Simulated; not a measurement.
# CoO: the effect of fixed moment

Crystal: CoO.

```xyz
2
Lattice="-1.5080 1.5080 2.1072 1.5080 -1.5080 2.1072 1.5080 1.5080 -2.1072" Properties=species:S:1:pos:R:3 pbc="T T T"
Co    0.0000    0.0000    0.0000
O     0.0000    0.0000    2.1072
```

Alike in all runs:

- Program: an electronic-structure code
- Task: single point
- Functional: PBE
- Potentials or basis: built-in PAW
- Cutoff: 420 eV (not typed: the program's choice for these potentials)
- k mesh: 10 × 10 × 10
- Occupations: fermi-dirac, width 0.05 eV

```tsv
fixed moment	spin	starting moments	energy over the lowest run (meV/atom)	pressure (GPa)
0	collinear spin, program default start	-	238.9	-18.0
0.5	collinear spin, ferromagnetic start	[0.5, 0.0] μB	209.6	-17.0
1	collinear spin, ferromagnetic start	[1.0, 0.0] μB	147.6	-13.9
1.5	collinear spin, ferromagnetic start	[1.5, 0.0] μB	100.9	-10.9
2	collinear spin, ferromagnetic start	[2.0, 0.0] μB	49.2	-7.5
2.5	collinear spin, ferromagnetic start	[2.5, 0.0] μB	13.8	-3.7
3	collinear spin, ferromagnetic start	[3.0, 0.0] μB	0.0	0.8
4	collinear spin, ferromagnetic start	[4.0, 0.0] μB	?	?
```

**Question.** What does the run with fixed moment 4 give?

**Answer.** Energy over the lowest run 1288.6 meV/atom; pressure 24.6 GPa.

Worked out: A parabola through the other rows of the energy over the lowest run, of slope -38.5 meV/atom per unit of fixed moment there, extrapolates to -56.8 meV/atom, against the run's 1288.6. A parabola through the other rows of the pressure, of slope 11.6 GPa per unit of fixed moment there, extrapolates to 11.4 GPa, against the run's 24.6.

Caveats: the total moment is fixed, so each spin has its own Fermi level; the thresholds are loose for stress; a cell with one magnetic atom can't hold antiferromagnetic order, which such compounds often take (some runs).

Cost: 8 timed runs behind this (PBE single point; inputs of 2 atoms) took 1.7 to 5.1 s of wall time each (median 3.6 s), on 2 threads of Arm Neoverse V1. Launch command: `dft run input.yaml --threads 2 --pin off --max-ram 5632MiB --backend cpu --events-out ev --progress --plain --runs-dir out`. The hosts were shared, and the program was a development build.
